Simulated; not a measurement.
# CuCl under changes of volume

One of the cells (21.250 Å³/atom); the others are scaled copies at fixed shape and fractional positions:

```
Cu Cl
1.0
     3.91000    0.00000    0.00000
    -1.95500    3.38616    0.00000
     0.00000    0.00000    6.42000
Cu Cl
2 2
Direct
  0.66667 0.33333 0.50000
  0.33333 0.66667 0.00000
  0.66667 0.33333 0.88500
  0.33333 0.66667 0.38500
```

| Property | Result |
| --- | --- |
| Program | unnamed code |
| Functional | LDA |
| Potentials or basis | all-electron LAPW, scalar-relativistic |
| Cutoff | 257 eV (chosen from the basis error) |
| Basis error allowed | 0.002 eV/atom |
| k mesh | 8 × 8 × 4 |
| Occupations | fermi-dirac, width 0.05 eV |
| Spin | no spin polarisation |

```csv
volume (Å³/atom),energy over the lowest point (meV/atom),pressure (GPa),gap on the mesh (eV),largest force (eV/Å)
19.975,0.00,-6.5,0.40,0.063
20.400,18.28,-7.3,0.37,0.043
20.825,38.40,-7.9,0.33,0.025
21.250,60.10,-8.4,0.30,0.009
21.675,83.15,-8.9,0.28,0.005
22.100,107.33,-9.3,0.25,0.019
22.525,?,?,?,?
```

What does the run at 22.525 Å³/atom give?

Energy over the lowest point 132.47 meV/atom; pressure -9.6 GPa; gap on the mesh 0.23 eV; largest force 0.031 eV/Å.

Worked out: A Birch-Murnaghan fit of order 3 (a polynomial in V^(-2/3)) to the other rows has no minimum within the range. It gives 132.47 meV/atom at 22.525 Å³/atom, against the run's 132.47, and -dE/dV = -9.6 GPa, against -9.6. A straight line through the other rows of the gap, of slope -1.49 eV per unit of ln V (its deformation potential), extrapolates to 0.22 eV, against the run's 0.23.

Energies are extrapolated to zero smearing.

Run times: 7 timed runs behind this (LDA single point; inputs of 4 atoms) took 18 to 21 s of wall time each (median 19 s), on 2 threads of Arm Neoverse V2. Launch command: `dft run input.yaml --threads 2 --pin off --max-ram 6144MiB --backend cpu --events-out ev --progress --plain --runs-dir out`. The hosts were shared, and the program was a development build.
